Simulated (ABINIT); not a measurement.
LaSe:

```xyz
2
Lattice="0.0000 3.0300 3.0300 3.0300 0.0000 3.0300 3.0300 3.0300 0.0000" Properties=species:S:1:pos:R:3 pbc="T T T"
La    0.0000    0.0000    0.0000
Se    3.0300    3.0300    3.0300
```

Base run:

| Property | Result |
| --- | --- |
| Program | ABINIT 10.8.3 (patched build) |
| Functional | LDA-PZ |
| Potentials or basis | JTH PAW LDA v2.0 |
| Cutoff | 680 eV |
| k mesh | 8 × 8 × 8 |
| Occupations | fermi-dirac, width 0.05 eV |
| Spin | no spin polarisation |

Its results: band gap on the k mesh none (metal or under the smearing width); pressure -2.9 GPa.

Task: The run is repeated on the same cell with these changes: functional from LDA-PZ to LDA; k mesh from 8 × 8 × 8 to 3 × 3 × 3. What comes out?

Result: Band gap on the k mesh none (metal or under the smearing width); pressure -2.4 GPa.

Several settings changed at once, so the effect can't be laid on one alone.

Caveats: some runs use coarse meshes; spin-orbit coupling is left out, which moves the levels of the heavy elements (some runs).

Wall times with 2 atoms in the input: LDA single point, 7.3 s; LDA-PZ band structure, 2.1 min. They ran on one thread of Arm Neoverse V1. Launch command: `abinit run.abi > log 2>&1`. This isn't a like-for-like benchmark. The hosts were shared with other jobs, which can slow a run.
